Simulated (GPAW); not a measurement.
# Si2Ni (Fm-3m) in GPAW: relaxation of cell and atoms with PBEsol+D4

Aim: the relaxation of cell and atoms of Si2Ni with PBEsol+D4.

All numbers are computed with GPAW 26.7.0; they aren't measurements. Logs are shortened: lines on timing, memory, paths and dates and some standing lists are left out, and cuts for length are marked. The log counts tension as positive stress, the text compression.

## 1. The structure

It takes space group Fm-3m (No. 225, cubic). The conventional cell has a = 5.406 Å, b = 5.406 Å, c = 5.406 Å, α = 90.00°, β = 90.00°, γ = 90.00°. Ni (site symmetry m-3m) is surrounded by 8 Si at 2.34 Å. Around Si (site symmetry -43m) lie 4 Ni at 2.34 Å.

## 2. Relaxation of cell and atoms, PBEsol+D4, collinear spin, ferromagnetic start

run.py

```python
from ase import Atoms
from ase.calculators.mixing import SumCalculator
from ase.filters import FrechetCellFilter
from ase.io import write
from ase.optimize import BFGS
from dftd4.ase import DFTD4
from gpaw import GPAW, PW, setup_paths

setup_paths.insert(0, '.')

atoms = Atoms(['Ni', 'Si', 'Si'],
              cell=[[0.0, 2.703, 2.703],
                    [2.703, 0.0, 2.703],
                    [2.703, 2.703, 0.0]],
              scaled_positions=[[0.0, 0.0, 0.0],
                                [0.75, 0.75, 0.75],
                                [0.25, 0.25, 0.25]],
              pbc=True)
atoms.set_initial_magnetic_moments([1.0, 0.0, 0.0])

calc = GPAW(mode=PW(600),
            xc='PBEsol',
            kpts={'size': (7, 7, 7), 'gamma': True},
            occupations={'name': 'fermi-dirac', 'width': 0.05},
            nbands=24,
            convergence={'density': 1e-05, 'forces': 0.0001},
            maxiter=150,
            txt='gpaw.txt')
atoms.calc = SumCalculator([calc, DFTD4(method='pbesol')])
opt = BFGS(FrechetCellFilter(atoms), trajectory='relax.traj', logfile='-')
done = opt.run(fmax=0.02, steps=60)
calc.write('gs.gpw')
write('result.traj', atoms)
print('Converged:', done)
print('Cell:', atoms.cell.cellpar().round(4))
print('Volume:', round(atoms.get_volume(), 4))
print(atoms.get_scaled_positions().round(5))
```

Potentials or basis: PAW data sets generated in the run's folder for this functional, pw.

The run is started by

```bash
$ gpaw-setup -f PBEsol Ni Si
$ OMP_NUM_THREADS=1 python run.py
```

gpaw.txt:

```text
__  _  _
 | _ |_)|_||  |
 |__||  | ||/\| - 26.7.0

Input parameters:
  mode=PW(ecut=600.0),
  convergence={'density': 1e-05, 'forces': 0.0001},
  kpts=MonkhorstPack(size=(7, 7, 7), gamma=True),
  maxiter=150,
  nbands=24,
  occupations=Occupations(name='fermi-dirac', width=0.05),
  xc=XC(name='PBEsol')

Diagonalizing LCAO Hamiltonian
Converting LCAO to pw mode

                    Si

           Si

       Ni

Atoms  # Å, Bohr magnetons
|   | symbol |        x |        y |        z |    initial magnetic moments |
|---|--------|----------|----------|----------|-----------------------------|
| 0 |     Ni | 0.000000 | 0.000000 | 0.000000 | ( 0.0000,  0.0000,  1.0000) |
| 1 |     Si | 4.054500 | 4.054500 | 4.054500 | ( 0.0000,  0.0000,  0.0000) |
| 2 |     Si | 1.351500 | 1.351500 | 1.351500 | ( 0.0000,  0.0000,  0.0000) |

Unit cell  # Å
| periodic |        x |        y |        z |  lengths |    angles |
|----------|----------|----------|----------|----------|-----------|
|      yes | 0.000000 | 2.703000 | 2.703000 | 3.822619 | 60.000000 |
|      yes | 2.703000 | 0.000000 | 2.703000 | 3.822619 | 60.000000 |
|      yes | 2.703000 | 2.703000 | 0.000000 | 3.822619 | 60.000000 |

Number of symmetries: 48
Symmetry operations  # r_c * U_cc + t_c -> r_c
|    | kind |            matrix            |
|----|------|------------------------------|
|  0 |  σ   |  1, 0, 0,  1, 0,-1,  1,-1, 0 |
|  1 |  C2  |  1, 0, 0,  1,-1, 0,  1, 0,-1 |
|  2 |  E   |  1, 0, 0,  0, 1, 0,  0, 0, 1 |
|  3 |  σ   |  1, 0, 0,  0, 0, 1,  0, 1, 0 |
|  4 |  C4  |  1, 0,-1,  1, 0, 0,  1,-1, 0 |
|  5 |  S6  |  1, 0,-1,  1,-1, 0,  1, 0, 0 |
|  6 |  σ   |  1, 0,-1,  0, 1,-1,  0, 0,-1 |
|  7 |  C3  |  1, 0,-1,  0, 0,-1,  0, 1,-1 |
|  8 |  S6  |  1,-1, 0,  1, 0, 0,  1, 0,-1 |
|  9 |  C4  |  1,-1, 0,  1, 0,-1,  1, 0, 0 |
| 10 |  C3  |  1,-1, 0,  0,-1, 1,  0,-1, 0 |
| 11 |  σ   |  1,-1, 0,  0,-1, 0,  0,-1, 1 |
| 12 |  σ   |  0, 1, 0,  1, 0, 0,  0, 0, 1 |
| 13 |  C4  |  0, 1, 0,  0, 1,-1, -1, 1, 0 |
| 14 |  C3  |  0, 1, 0,  0, 0, 1,  1, 0, 0 |
| 15 |  S6  |  0, 1, 0, -1, 1, 0,  0, 1,-1 |
| 16 |  C2  |  0, 1,-1,  1, 0,-1,  0, 0,-1 |
| 17 |  σ   |  0, 1,-1,  0, 1, 0, -1, 1, 0 |
| 18 |  S4  |  0, 1,-1,  0, 0,-1,  1, 0,-1 |
| 19 |  C4  |  0, 1,-1, -1, 1, 0,  0, 1, 0 |
| 20 |  C3  |  0, 0, 1,  1, 0, 0,  0, 1, 0 |
| 21 |  σ   |  0, 0, 1,  0, 1, 0,  1, 0, 0 |
| 22 |  S6  |  0, 0, 1,  0,-1, 1, -1, 0, 1 |
| 23 |  C4  |  0, 0, 1, -1, 0, 1,  0,-1, 1 |
| 24 |  S4  |  0, 0,-1,  1, 0,-1,  0, 1,-1 |
| 25 |  C3  |  0, 0,-1,  0, 1,-1,  1, 0,-1 |
| 26 |  C2  |  0, 0,-1,  0,-1, 0, -1, 0, 0 |
| 27 |  S6  |  0, 0,-1, -1, 0, 0,  0,-1, 0 |
| 28 |  S4  |  0,-1, 1,  1,-1, 0,  0,-1, 0 |
| 29 |  C4  |  0,-1, 1,  0, 0, 1, -1, 0, 1 |
| 30 |  C2  |  0,-1, 1,  0,-1, 0,  1,-1, 0 |
| 31 |  σ   |  0,-1, 1, -1, 0, 1,  0, 0, 1 |
| 32 |  C3  |  0,-1, 0,  1,-1, 0,  0,-1, 1 |
[... 252 lines left out ...]
|----------|----------|----------|----------|----------|-----------|
|      yes | 0.000000 | 2.699602 | 2.699602 | 3.817813 | 60.000000 |
|      yes | 2.699602 | 0.000000 | 2.699602 | 3.817813 | 60.000000 |
|      yes | 2.699602 | 2.699602 | 0.000000 | 3.817813 | 60.000000 |
[... 151 lines left out ...]
SCF iterations
|iter     | |      energy | eigst |  dens |force |  magmom |
|---------|-|-------------|-------|-------|------|---------|
|iter:   1| |  -21.409100 | +0.50 |       |      |  +0.0000|
|iter:   2| |  -21.136930 | -1.95 | -1.08 |      |  +0.0000|
|iter:   3| |  -20.841910 | -2.23 | -1.15 |      |  +0.0000|
|iter:   4| |  -20.782764 | -2.90 | -1.37 |      |  +0.0000|
|iter:   5| |  -20.774901 | -2.55 | -1.68 |      |  +0.0000|
|iter:   6| |  -20.777743c| -4.18 | -2.26 |      |  +0.0000|
|iter:   7| |  -20.779425c| -4.09 | -2.47 |      |  +0.0000|
|iter:   8| |  -20.779427c| -6.28 | -3.54 |      |  +0.0000|
|iter:   9| |  -20.779423c| -6.89 | -3.81 |      |  +0.0000|
|iter:  10| |  -20.779423c| -7.47c| -4.66 |      |  +0.0000|
|iter:  11| |  -20.779423c| -8.53c| -4.96 |      |  +0.0000|
|iter:  12| |  -20.779423c| -9.47c| -5.94c|      |  +0.0000|
|iter:  13| |  -20.779423c|-10.77c| -6.89c|-7.36c|  +0.0000|

Converged in 13 steps
Energy contributions relative to reference atoms: (reference = -57075.982251)

Energy contributions:
  Kinetic:          13.633035
  Coulomb:          -8.590496
  Zero:              0.027382
  External:          0.000000
  Xc:              -25.845875
  Entropy:          -0.006940
  Spinorbit:         0.000000
  ----------------------------
  Free energy:     -20.782893
  Extrapolated:    -20.779423
[... 47 lines left out ...]
Forces  # eV/Ang
|        x |        y |        z |
|----------|----------|----------|
| -0.00000 |  0.00000 |  0.00000 |  # Ni   0
|  0.00000 |  0.00000 |  0.00000 |  # Si   1
| -0.00000 | -0.00000 | -0.00000 |  # Si   2

Interpolating wave functions to new cell

                    Si

           Si

       Ni

Atoms  # Å, Bohr magnetons
|   | symbol |        x |         y |        z |    initial magnetic moments |
|---|--------|----------|-----------|----------|-----------------------------|
| 0 |     Ni | 0.000000 | -0.000000 | 0.000000 | ( 0.0000,  0.0000,  0.0000) |
| 1 |     Si | 4.028103 |  4.028103 | 4.028103 | ( 0.0000,  0.0000,  0.0000) |
| 2 |     Si | 1.342701 |  1.342701 | 1.342701 | ( 0.0000,  0.0000,  0.0000) |

Unit cell  # Å
| periodic |        x |        y |        z |  lengths |    angles |
|----------|----------|----------|----------|----------|-----------|
|      yes | 0.000000 | 2.685402 | 2.685402 | 3.797732 | 59.999999 |
|      yes | 2.685402 | 0.000000 | 2.685402 | 3.797732 | 59.999999 |
|      yes | 2.685402 | 2.685402 | 0.000000 | 3.797732 | 59.999999 |
[... 151 lines left out ...]
SCF iterations
|iter     | |      energy | eigst |  dens |force |  magmom |
|---------|-|-------------|-------|-------|------|---------|
|iter:   1| |  -20.781273 | -1.87 |       |      |  +0.0000|
|iter:   2| |  -20.776379 | -4.16 | -2.09 |      |  +0.0000|
|iter:   3| |  -20.773472c| -4.20 | -2.22 |      |  +0.0000|
|iter:   4| |  -20.773168c| -5.82 | -2.55 |      |  +0.0000|
|iter:   5| |  -20.772824c| -4.96 | -2.66 |      |  +0.0000|
|iter:   6| |  -20.772818c| -5.85 | -3.21 |      |  +0.0000|
|iter:   7| |  -20.772822c| -6.75 | -3.83 |      |  +0.0000|
|iter:   8| |  -20.772822c| -8.22c| -4.47 |      |  +0.0000|
|iter:   9| |  -20.772822c| -7.80c| -4.78 |      |  +0.0000|
|iter:  10| |  -20.772822c| -8.12c| -5.37c|      |  +0.0000|
|iter:  11| |  -20.772822c| -9.53c| -6.34c|-7.44c|  +0.0000|

Converged in 11 steps
Energy contributions relative to reference atoms: (reference = -57075.982251)

Energy contributions:
  Kinetic:          15.946041
  Coulomb:         -10.348304
  Zero:              0.022425
  External:          0.000000
  Xc:              -26.389510
  Entropy:          -0.006947
  Spinorbit:         0.000000
  ----------------------------
  Free energy:     -20.776295
  Extrapolated:    -20.772822
[... 47 lines left out ...]
Forces  # eV/Ang
|        x |        y |        z |
|----------|----------|----------|
|  0.00000 | -0.00000 |  0.00000 |  # Ni   0
|  0.00000 |  0.00000 |  0.00000 |  # Si   1
| -0.00000 | -0.00000 | -0.00000 |  # Si   2

# Writing to gs.gpw (mode='')
```

It took 5.3 min on 1 thread of Arm Neoverse N1, shared host; peak memory 0.27 GiB.

Results:

| Property | Result |
| --- | --- |
| Free energy | -21.5730 eV |
| Relaxed volume | 12.91 Å³/atom |
| Relaxed cell | a = 3.798 Å, b = 3.798 Å, c = 3.798 Å, α = 60.00°, β = 60.00°, γ = 60.00° |
| Space group after relaxing (to 0.05 Å) | Fm-3m (No. 225) |
| Energy gained by relaxing | 2.5 meV/atom |
| Ionic steps | 3 |
| Pressure after relaxing | 0.1 GPa |
| Band gap on the k mesh | none (metal or under the smearing width) |
| Net moment | 0.00 μB per cell |
| Dispersion energy per atom | -0.266 eV |

The path:
| step | energy change (eV) | largest force (eV/Å) | pressure (GPa) | volume (Å³) |
| --- | --- | --- | --- | --- |
| 1 | 0.0000 | 0.0000 | -3.22 | 39.50 |
| 2 | -0.0027 | 0.0000 | -2.61 | 39.35 |
| 3 | -0.0076 | 0.0000 | 0.07 | 38.73 |

Final structure:
```
CELL_PARAMETERS angstrom
0.00000 2.68540 2.68540
2.68540 0.00000 2.68540
2.68540 2.68540 0.00000
ATOMIC_POSITIONS crystal
Ni 0.00000 0.00000 0.00000
Si 0.75000 0.75000 0.75000
Si 0.25000 0.25000 0.25000
```

Caveat: each step starts from the last one's moments, so a moment once lost doesn't come back; the stock nickel data set gives pressures a few GPa off other programs; the real-space grid changes only in steps as the cell moves; pairwise dispersion overbinds metals, which lowers pressure and volume.
